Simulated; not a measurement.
Defect calculation, host SnS$_{2}$

Theory: DFT PBE, scalar-relativistic, plane waves, PAW. Run with 420 eV cutoff, 2×2×2 k-mesh, Gaussian smearing of 0.01 eV, collinear spin in charge 0 alone.

Host crystal, relaxed:

```xyz
3
Lattice="3.7031 0.0000 0.0000 -1.8516 3.2070 0.0000 0.0000 0.0000 6.8277" Properties=species:S:1:pos:R:3 pbc="T T T"
Sn    0.0000    0.0000    0.0000
S     0.0000    2.1380    1.4779
S     1.8516    1.0690    5.3498
```

Supercell of 48 atoms, rows in host cell vectors: 2 -1 1; 2 3 -1; -2 1 1. Atoms relax at the host's cell, keeping the symmetry that the supercell leaves at the site. The cell is small, so energies carry finite-size errors of tenths of an eV. The host's Kohn–Sham gap is 1.53 eV. Atoms are taken from and returned to the elements' standard states. Charged cells are corrected for image charges with the computed static dielectric tensor (mean 12.3) and aligned with the host's potential at far atoms (alignment terms reach 0.02 eV). No band-filling term is added, and the Fermi level counts from the host's valence band top.

Starting moments were lost in some runs.

The defect is an interstitial at (0.000, 0.000, 0.500) of the host cell.

| charge | E_f at the valence band top (eV) | over the neutral state (eV) | moment (μB) | largest move (Å) | atoms near the site |
| --- | --- | --- | --- | --- | --- |
| +1 | -3.03 | -1.39 | 0.00 | 0.10 | 2 S at 2.82 Å, 4 S at 2.85 Å, 2 Sn at 3.51 Å |
| 0 | -1.63 | 0.00 | 0.00 | 0.10 | 2 S at 2.81 Å, 4 S at 2.85 Å, 2 Sn at 3.51 Å |

Among the charges computed the stable one is +1 at the valence band top, changing to 0 at 1.39 eV. In charge 0 the cell has partly filled bands: a level of the defect may be part filled, the carrier may sit in the host's bands, or levels may cross between the k points, so transitions that involve it are doubtful. Other sites of the defect weren't tried.

**Question.** Which element is it? Judge by the nearest distance in charge 0 and covalent radii.
A. H
B. P
C. F
D. Li
E. Si

**Answer.** D. The nearest neighbour is S at 2.81 Å, and the summed covalent radii with S are 1.62 Å for F, 1.36 Å for H, 2.33 Å for Li, 2.12 Å for P, 2.16 Å for Si, so Li fits best. Bonds can miss such sums by a tenth of an ångström or more.

Cost: 3 runs of about 68 core-minutes in all, on Arm Neoverse V1 (shared hosts).